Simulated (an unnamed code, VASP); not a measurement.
# Cross-check of GaP between VASP and the unnamed code

One calculation is typed for both programs; each brings its own data sets. How far apart do they land? The cell is taken from a series of runs on this material, whose earlier steps may have relaxed, scaled, displaced or heated it; both programs get it as it stands.

Main program and level: unnamed code; plane waves, with VASP 6.6.1 beside it; LDA.

## (1) The starting structure

It takes space group R3m (No. 160, trigonal). The conventional cell has a = 3.736 Å, b = 3.736 Å, c = 9.428 Å, α = 90.00°, β = 90.00°, γ = 120.00°. Nearest to P lie 4 Ga at 2.31 to 2.33 Å. Ga has 4 P at 2.31 to 2.33 Å nearest. Farther neighbours are not listed.

## (2) VASP: zone-centre phonons, LDA

Second derivatives magnify differences that forces hide, and they need a tight electronic threshold.

Lines of VASP's logs that name or quote its potential files are left out.

File INCAR:

```
SYSTEM = GaP
PREC = Accurate
ENCUT = 500
EDIFF = 1E-08
NELM = 120
ISMEAR = 0
SIGMA = 0.01
LREAL = .FALSE.
ALGO = Normal
GGA = PW92
NBANDS = 15
LORBIT = 11
LWAVE = .FALSE.
LCHARG = .FALSE.
ISIF = 2
IBRION = 8
LEPSILON = .TRUE.
LASPH = .TRUE.
GGA_COMPAT = .FALSE.
EFERMI = MIDGAP
KPAR = 2
```

File POSCAR:

```
GaP
1.0
    0.0532589423      2.6950505397      2.6950505397
    2.6950505397      0.0532589423      2.6950505397
    2.6950505397      2.6950505397      0.0532589423
P Ga
1 1
Direct
    0.7514872092      0.7514872092      0.7514872092
    0.9985127908      0.9985127908      0.9985127908
```

File KPOINTS:

```
Automatic mesh
0
Gamma
12 12 12
0 0 0
```

Potentials, in the order of the species: P and Ga_d (LDA family, release 64).

Command:

```bash
$ mpirun -np 2 vasp_std
```

Numbers of over 12 decimals in the logs are rounded to 6 here.

What it wrote:

```text
[banner, memory and clock lines left out]
running    2 mpi-ranks, on    1 nodes
 distrk:  each k-point on    1 cores,    2 groups
 distr:  one band on    1 cores,    1 groups

 POSCAR found type information on POSCAR P Ga
 POSCAR found :  2 types and       2 ions
|                                                                             |
|               ----> ADVICE to this user running VASP <----                  |
|                                                                             |
|     You enforced a specific xc type in the INCAR file but a different       |
|     [... a line on the potential file left out ...]
|     I HOPE YOU KNOW WHAT YOU ARE DOING!                                     |
|                                                                             |

 LDA part: xc-table for (Slater(with rela. corr.)+PW92), standard interpolation
 POSCAR, INCAR and KPOINTS ok, starting setup
 FFT: planning ... GRIDC
 FFT: planning ... GRID_SOFT
 FFT: planning ... GRID
 WAVECAR not read
 entering main loop
       N       E                     dE             d eps       ncg     rms          rms(c)
DAV:   1     0.781300906167E+02    0.78130E+02   -0.89917E+03  5948   0.173E+03
DAV:   2    -0.470012054613E+01   -0.82830E+02   -0.78963E+02  6335   0.314E+02
DAV:   3    -0.106770809875E+02   -0.59770E+01   -0.59534E+01  7007   0.678E+01
DAV:   4    -0.107762944782E+02   -0.99213E-01   -0.99184E-01  7077   0.937E+00
DAV:   5    -0.107782112694E+02   -0.19168E-02   -0.19167E-02  7338   0.114E+00    0.465E+00
DAV:   6    -0.104865113545E+02    0.29170E+00   -0.39518E-01  8803   0.117E+01    0.301E+00
DAV:   7    -0.104319265424E+02    0.54585E-01   -0.10289E-01  7503   0.240E+00    0.110E+00
DAV:   8    -0.104274276880E+02    0.44989E-02   -0.13041E-02  7337   0.134E+00    0.238E-01
DAV:   9    -0.104273745176E+02    0.53170E-04   -0.10992E-03  8428   0.428E-01    0.638E-02
DAV:  10    -0.104273673743E+02    0.71433E-05   -0.58966E-05  8590   0.988E-02    0.242E-02
DAV:  11    -0.104273732371E+02   -0.58628E-05   -0.10204E-05  7652   0.452E-02    0.848E-03
DAV:  12    -0.104273729757E+02    0.26146E-06   -0.73513E-07  7426   0.970E-03    0.461E-03
DAV:  13    -0.104273729824E+02   -0.66811E-08   -0.13245E-07  7411   0.321E-03    0.311E-04
DAV:  14    -0.104273729820E+02    0.34515E-09   -0.10909E-08  4915   0.151E-03
   1 F= -.10427373E+02 E0= -.10427373E+02  d E =0.000000E+00
 Linear response reoptimize wavefunctions to high precision
DAV:   1    -0.104273729820E+02    0.34561E-10   -0.25087E-09  5555   0.875E-04
DAV:   2    -0.104273729820E+02   -0.46839E-10   -0.47161E-10  3829   0.183E-04
 Linear response G [H, r] |phi>, progress :
  Direction:   1
       N       E                     dE             d eps       ncg     rms
RMM:   1    -0.410003192101E+02   -0.41000E+02    0.15928E+02  6533   0.242E+02
RMM:   2    -0.467982598959E+02   -0.57979E+01   -0.20396E+01 11807   0.355E+01
RMM:   3    -0.477544704825E+02   -0.95621E+00   -0.23714E+00 11857   0.864E+00
RMM:   4    -0.477336917433E+02    0.20779E-01   -0.10745E-01 12411   0.232E+00
RMM:   5    -0.477391073218E+02   -0.54156E-02   -0.25524E-02 12540   0.597E-01
RMM:   6    -0.477375188221E+02    0.15885E-02   -0.86416E-04 12639   0.201E-01
RMM:   7    -0.477376609673E+02   -0.14215E-03   -0.14114E-03 12802   0.733E-02
RMM:   8    -0.477375543744E+02    0.10659E-03   -0.17961E-04 12853   0.301E-02
RMM:   9    -0.477375559414E+02   -0.15670E-05   -0.16477E-04 12786   0.133E-02
RMM:  10    -0.477375414791E+02    0.14462E-04   -0.13848E-05 12522   0.688E-03
RMM:  11    -0.477375413684E+02    0.11073E-06   -0.10846E-05 11523   0.407E-03
RMM:  12    -0.477375419921E+02   -0.62370E-06   -0.16989E-05 10094   0.282E-03
RMM:  13    -0.477375417879E+02    0.20418E-06   -0.14980E-05  8601   0.226E-03
RMM:  14    -0.477375415537E+02    0.23417E-06   -0.11933E-05  7440   0.204E-03
RMM:  15    -0.477375417312E+02   -0.17749E-06   -0.13839E-05  6955   0.191E-03
RMM:  16    -0.477375416690E+02    0.62209E-07   -0.13361E-05  6753   0.188E-03
RMM:  17    -0.477375417618E+02   -0.92773E-07   -0.15160E-05  6588   0.185E-03
RMM:  18    -0.477375412334E+02    0.52834E-06   -0.99511E-06  6408   0.182E-03
 Linear response G [H, r] |phi>, progress :
  Direction:   2
       N       E                     dE             d eps       ncg     rms
RMM:   1    -0.401662872160E+02   -0.40166E+02    0.13169E+02  6628   0.244E+02
RMM:   2    -0.505491824757E+02   -0.10383E+02   -0.95875E+00 11928   0.354E+01
RMM:   3    -0.528954227789E+02   -0.23462E+01   -0.52770E+00 11605   0.880E+00
RMM:   4    -0.525523778609E+02    0.34304E+00    0.28406E-01 12343   0.240E+00
RMM:   5    -0.526112821638E+02   -0.58904E-01   -0.15688E-01 12325   0.588E-01
RMM:   6    -0.525958017082E+02    0.15480E-01    0.75168E-03 12550   0.192E-01
[...]
N       E                     dE             d eps       ncg     rms          rms(c)
RMM:   1    -0.114698845377E+00   -0.11470E+00    0.67338E+00  6218   0.954E+00
RMM:   2    -0.136864909586E+01   -0.12540E+01   -0.68741E-02 11322   0.186E+00
RMM:   3    -0.137195723203E+01   -0.33081E-02   -0.23519E-02 12377   0.568E-01
RMM:   4    -0.137227617614E+01   -0.31894E-03   -0.75055E-04 12158   0.134E-01
RMM:   5    -0.137228217687E+01   -0.60007E-05   -0.52081E-05 12265   0.412E-02
[...]
RMM:  13    -0.105215790704E+01    0.25774E-06   -0.85229E-08 13408   0.124E-04    0.618E-06
 change of polarisation eV/A/(eV/A) component  1 :     1.996     0.428    -0.365
 dielectric tensor                  component  1 :    10.507     2.037    -1.739
 Linear response to external field, progress :
  Direction:   2
       N       E                     dE             d eps       ncg     rms          rms(c)
RMM:   1    -0.102929403481E+00   -0.10293E+00    0.51871E+00 15547   0.861E+00
RMM:   2    -0.106970232851E+01   -0.96677E+00   -0.63999E-02 28668   0.174E+00    0.141E+00
RMM:   3    -0.102494775912E+01    0.44755E-01   -0.29446E-02 29106   0.994E-01    0.811E-01
RMM:   4    -0.104250609057E+01   -0.17558E-01   -0.24724E-02 29180   0.904E-01    0.158E-01
RMM:   5    -0.104895993518E+01   -0.64538E-02   -0.15282E-03 29992   0.265E-01    0.354E-02
RMM:   6    -0.105202781571E+01   -0.30679E-02   -0.14774E-04 30044   0.851E-02    0.258E-02
RMM:   7    -0.105203808371E+01   -0.10268E-04   -0.16403E-05 29910   0.297E-02    0.185E-03
RMM:   8    -0.105219092508E+01   -0.15284E-03   -0.27548E-06 30835   0.998E-03    0.981E-04
RMM:   9    -0.105216381964E+01    0.27105E-04   -0.60373E-08 30067   0.385E-03    0.379E-04
RMM:  10    -0.105215959810E+01    0.42215E-05   -0.95440E-09 30713   0.152E-03    0.164E-04
RMM:  11    -0.105215595553E+01    0.36426E-05   -0.16093E-07 29666   0.690E-04    0.356E-05
RMM:  12    -0.105215559273E+01    0.36280E-06   -0.18462E-07 25677   0.283E-04    0.211E-05
RMM:  13    -0.105215536175E+01    0.23097E-06   -0.16123E-07 13366   0.121E-04    0.611E-06
 change of polarisation eV/A/(eV/A) component  2 :     0.252     1.996    -0.190
 dielectric tensor                  component  2 :     1.202    10.507    -0.906
 Linear response to external field, progress :
  Direction:   3
       N       E                     dE             d eps       ncg     rms          rms(c)
RMM:   1    -0.103235623176E+00   -0.10324E+00    0.51841E+00 15548   0.860E+00
RMM:   2    -0.106967551107E+01   -0.96644E+00   -0.64407E-02 28669   0.174E+00    0.141E+00
RMM:   3    -0.102492373478E+01    0.44752E-01   -0.29196E-02 29104   0.994E-01    0.811E-01
RMM:   4    -0.104249783170E+01   -0.17574E-01   -0.24663E-02 29185   0.904E-01    0.158E-01
RMM:   5    -0.104896940342E+01   -0.64716E-02   -0.15764E-03 29953   0.265E-01    0.354E-02
RMM:   6    -0.105203330992E+01   -0.30639E-02   -0.18773E-04 30047   0.852E-02    0.258E-02
RMM:   7    -0.105204043742E+01   -0.71275E-05   -0.28426E-05 29903   0.297E-02    0.186E-03
RMM:   8    -0.105219325460E+01   -0.15282E-03   -0.75289E-06 30829   0.999E-03    0.977E-04
RMM:   9    -0.105216556833E+01    0.27686E-04    0.47153E-07 30064   0.386E-03    0.378E-04
RMM:  10    -0.105216143780E+01    0.41305E-05   -0.50075E-07 30696   0.152E-03    0.165E-04
RMM:  11    -0.105215764438E+01    0.37934E-05    0.64347E-07 29670   0.692E-04    0.351E-05
RMM:  12    -0.105215737895E+01    0.26543E-06   -0.23425E-07 25616   0.284E-04    0.214E-05
RMM:  13    -0.105215713063E+01    0.24832E-06   -0.54943E-08 13398   0.123E-04    0.620E-06
 change of polarisation eV/A/(eV/A) component  3 :     0.427    -0.364     1.996
 dielectric tensor                  component  3 :     2.032    -1.734    10.507
 Linear response DOF=           2
 Linear response progress:
  Degree of freedom:   1/  2
       N       E                     dE             d eps       ncg     rms          rms(c)
RMM:   1    -0.507047628345E-01   -0.50705E-01    0.68894E-03 33464   0.188E+00
RMM:   2    -0.473947870706E-01    0.33100E-02   -0.60783E-03 26033   0.564E-01    0.126E-01
RMM:   3    -0.474725448521E-01   -0.77758E-04   -0.51169E-04 28825   0.183E-01    0.610E-02
RMM:   4    -0.477578039632E-01   -0.28526E-03   -0.53911E-05 28118   0.677E-02    0.119E-02
RMM:   5    -0.477735883874E-01   -0.15784E-04   -0.27655E-06 30207   0.232E-02    0.706E-03
RMM:   6    -0.477577586136E-01    0.15830E-04   -0.12108E-06 28310   0.826E-03    0.404E-03
RMM:   7    -0.477583553351E-01   -0.59672E-06   -0.31006E-07 29202   0.331E-03    0.800E-04
RMM:   8    -0.477566297653E-01    0.17256E-05   -0.21818E-07 28776   0.129E-03    0.245E-04
RMM:   9    -0.477562206518E-01    0.40911E-06   -0.88338E-08 30658   0.450E-04    0.400E-05
RMM:  10    -0.477561956889E-01    0.24963E-07   -0.38011E-08 28834   0.140E-04    0.146E-05
RMM:  11    -0.477561769393E-01    0.18750E-07   -0.44229E-08 29849   0.592E-05    0.587E-06
RMM:  12    -0.477561774476E-01   -0.50827E-09   -0.45149E-08 28018   0.313E-05    0.901E-07
 first order change of Fermi-energy   0.51522E+00
 force on displaced ion       1 direction 1 : -11.274   0.145   0.145
 Born effective charge ion    1 direction 1 :  -2.027  -0.034  -0.034
 Linear response progress:
  Degree of freedom:   2/  2
       N       E                     dE             d eps       ncg     rms          rms(c)
RMM:   1    -0.167219253067E+00   -0.16722E+00    0.12956E-01 17995   0.880E+00
RMM:   2    -0.165049851699E+00    0.21694E-02   -0.26830E-02 27781   0.145E+00    0.589E-02
RMM:   3    -0.165478183249E+00   -0.42833E-03   -0.40561E-03 29210   0.430E-01    0.446E-02
RMM:   4    -0.165353373062E+00    0.12481E-03   -0.91519E-04 30481   0.147E-01    0.135E-02
RMM:   5    -0.165329201622E+00    0.24171E-04    0.49814E-06 30757   0.383E-02    0.440E-03
RMM:   6    -0.165335312470E+00   -0.61108E-05    0.17463E-05 29970   0.135E-02    0.991E-04
RMM:   7    -0.165338052485E+00   -0.27400E-05    0.63886E-06 30243   0.543E-03    0.131E-04
RMM:   8    -0.165337233235E+00    0.81925E-06    0.35002E-06 30378   0.230E-03    0.636E-05
RMM:   9    -0.165336983927E+00    0.24931E-06    0.18282E-06 30633   0.985E-04    0.252E-05
RMM:  10    -0.165337077456E+00   -0.93529E-07    0.67244E-07 30739   0.451E-04    0.142E-05
RMM:  11    -0.165337048080E+00    0.29375E-07    0.27230E-07 30497   0.223E-04    0.413E-06
RMM:  12    -0.165337064346E+00   -0.16266E-07    0.23153E-07 30918   0.121E-04    0.152E-06
RMM:  13    -0.165337061948E+00    0.23977E-08    0.18259E-07 30230   0.729E-05    0.634E-07
RMM:  14    -0.165337078822E+00   -0.16874E-07   -0.72982E-09 28661   0.512E-05    0.250E-07
RMM:  15    -0.165337077083E+00    0.17398E-08    0.18386E-08 21261   0.412E-05    0.278E-07
 first order change of Fermi-energy  -0.51486E+00
 force on displaced ion       2 direction 1 : -11.243   0.141   0.141
 Born effective charge ion    2 direction 1 :   2.016   0.035   0.035
 Born effective charges drift removed
 Linear response finished
```

Hardware: 2 MPI ranks of Intel Xeon Platinum 8375C at 2.90GHz (Ice Lake), shared host.

OUTCAR, selected parts (step 2):

```text
ion  position               nearest neighbor table
   1  0.751  0.751  0.751-   2 2.31   2 2.31   2 2.31   2 2.33
   2  0.999  0.999  0.999-   1 2.31   1 2.31   1 2.31   1 2.33

  LATTYP: Found a trigonal (rhomboedric) cell.
 ALAT       =     3.8117491179
 COS(alpha) =     0.5196602894

 Subroutine GETGRP returns: Found  6 space group operations
 (whereof  6 operations were pure point group operations)

The static configuration has the point symmetry C_3v.

 Found    189 irreducible k-points:

   k-points           NKPTS =    189   k-points in BZ     NKDIM =    189   number of bands    NBANDS=     15

   dimension x,y,z NGX =    28 NGY =   28 NGZ =   28
   dimension x,y,z NGXF=    56 NGYF=   56 NGZF=   56

   ENCUT  =  500.0 eV  36.75 Ry    6.06 a.u.   6.95  6.95  6.95*2*pi/ulx,y,z

   NELECT =      18.0000    total number of electrons

 k-points in reciprocal lattice and weights: Automatic mesh
   0.00000000  0.00000000  0.00000000       0.001
   0.08333333  0.00000000  0.00000000       0.003
   0.16666667  0.00000000  0.00000000       0.003
   0.25000000  0.00000000  0.00000000       0.003
   0.33333333 -0.00000000 -0.00000000       0.003
   0.41666667  0.00000000 -0.00000000       0.003
   0.50000000  0.00000000  0.00000000       0.002
   0.08333333  0.08333333  0.00000000       0.003
   0.16666667  0.08333333 -0.00000000       0.007
[...]
-0.41666667  0.50000000  0.41666667       0.003
   0.50000000  0.50000000  0.50000000       0.001

 average (electrostatic) potential at core
       1 -84.0075       2 -65.9871

  Total        0.7135150      0.7135150      0.7135150     -0.3525997     -0.3525997     -0.3525997
  in kB       30.0918959     30.0918959     30.0918959    -14.8705945    -14.8705945    -14.8705945
  external PRESSURE =      30.0918959 kB  Pullay stress =       0.0000000 kB

  energy-cutoff  :      500.00
  volume of cell :       37.99
      direct lattice vectors                 reciprocal lattice vectors
     0.053258942  2.695050540  2.695050540    -0.191117309  0.187413685  0.187413685
     2.695050540  0.053258942  2.695050540     0.187413685 -0.191117309  0.187413685
     2.695050540  2.695050540  0.053258942     0.187413685  0.187413685 -0.191117309

 POSITION                                       TOTAL-FORCE (eV/Angst)
 -----------------------------------------------------------------------------------
      4.09062      4.09062      4.09062        -0.000417     -0.000417     -0.000417
      5.43526      5.43526      5.43526         0.000417      0.000417      0.000417
 -----------------------------------------------------------------------------------
    total drift:                                0.000059      0.000059      0.000059

 MACROSCOPIC STATIC DIELECTRIC TENSOR (including local field effects in DFT)
 ------------------------------------------------------
          10.507111     0.148751     0.148751
           0.148751    10.507111     0.148751
           0.148751     0.148751    10.507111
 ------------------------------------------------------

 PIEZOELECTRIC TENSOR (including local field effects)  for field in x, y, z        (C/m^2)
          XX          YY          ZZ          XY          YZ          ZX
  --------------------------------------------------------------------------------
  x    -0.04106     0.03246     0.03246     0.00343     0.76137     0.00343
  y     0.03246    -0.04106     0.03246     0.00343     0.00343     0.76137
  z     0.03246     0.03246    -0.04106     0.76137     0.00343     0.00343

 BORN EFFECTIVE CHARGES (including local field effects) (in |e|, cummulative output)
 ---------------------------------------------------------------------------------
 ion    1
    1    -2.02106    -0.03464    -0.03464
    2    -0.03464    -2.02106    -0.03464
    3    -0.03464    -0.03464    -2.02106
 ion    2
    1     2.02106     0.03464     0.03464
    2     0.03464     2.02106     0.03464
    3     0.03464     0.03464     2.02106

 Eigenvectors and eigenvalues of the dynamical matrix
 ----------------------------------------------------

   1 f  =   11.402205 THz    71.642167 2PiTHz  380.336621 cm-1    47.155710 meV
             X         Y         Z           dx          dy          dz
      4.090615  4.090615  4.090615    -0.095228   -0.535251    0.630479
      5.435265  5.435265  5.435265     0.063372    0.356199   -0.419571

   2 f  =   11.402205 THz    71.642167 2PiTHz  380.336621 cm-1    47.155710 meV
             X         Y         Z           dx          dy          dz
      4.090615  4.090615  4.090615    -0.673035    0.418987    0.254048
      5.435265  5.435265  5.435265     0.447891   -0.278827   -0.169064

   3 f  =   11.184729 THz    70.275728 2PiTHz  373.082415 cm-1    46.256303 meV
             X         Y         Z           dx          dy          dz
      4.090615  4.090615  4.090615     0.480566    0.480566    0.480566
      5.435265  5.435265  5.435265    -0.319984   -0.319984   -0.319984

   4 f/i=    0.005182 THz     0.032562 2PiTHz    0.172864 cm-1     0.021432 meV
             X         Y         Z           dx          dy          dz
      4.090615  4.090615  4.090615     0.319984    0.319984    0.319984
      5.435265  5.435265  5.435265     0.480566    0.480566    0.480566

   5 f/i=    0.008185 THz     0.051430 2PiTHz    0.273031 cm-1     0.033852 meV
             X         Y         Z           dx          dy          dz
      4.090615  4.090615  4.090615     0.379693    0.023089   -0.402782
      5.435265  5.435265  5.435265     0.570555    0.034696   -0.605251

   6 f/i=    0.008185 THz     0.051430 2PiTHz    0.273031 cm-1     0.033852 meV
             X         Y         Z           dx          dy          dz
      4.090615  4.090615  4.090615     0.245877   -0.451762    0.205885
      5.435265  5.435265  5.435265     0.369474   -0.678852    0.309379

 MACROSCOPIC STATIC DIELECTRIC TENSOR IONIC CONTRIBUTION
 ------------------------------------------------------
           1.731191     0.082752     0.082752
           0.082752     1.731191     0.082752
           0.082752     0.082752     1.731191
 ------------------------------------------------------

 ELASTIC MODULI CONTR FROM IONIC RELAXATION (kBar)
 Direction    XX          YY          ZZ          XY          YZ          ZX
 --------------------------------------------------------------------------------
 XX          -3.2781     -2.9450     -2.9450     12.2495     23.0834     12.8244
 YY          -2.9450     -3.2781     -2.9450     12.8244     12.2495     23.0834
 ZZ          -2.9450     -2.9450     -3.2781     23.0834     12.8244     12.2495
 XY          12.2495     12.8244     23.0834   -307.4015     27.2217     27.2217
 YZ          23.0834     12.2495     12.8244     27.2217   -307.4015     27.2217
 ZX          12.8244     23.0834     12.2495     27.2217     27.2217   -307.4015
 --------------------------------------------------------------------------------

 PIEZOELECTRIC TENSOR IONIC CONTR  for field in x, y, z        (C/m^2)
          XX          YY          ZZ          XY          YZ          ZX
  --------------------------------------------------------------------------------
  x     0.05606     0.03401     0.03401     0.03446    -0.68264    -0.00359
  y     0.03401     0.05606     0.03401    -0.00359     0.03446    -0.68264
  z     0.03401     0.03401     0.05606    -0.68264    -0.00359     0.03446
```

(Part 1 of 2 ends here.)

[Lines on the potential files, build, host, timing and source positions are cut from VASP's logs without a mark.]

[Logs are printed without paths, hosts, clocks, repeated set-up lines and the standing remarks that a program may print on its own settings, such as how far it seeks lower states.]

[Hosts, paths, dates, database ids (printed as entryN), source tags and the programs' standing remarks are cut or masked in the printed files.]

[VASP runs that did not converge can be left out without a line of their own.]
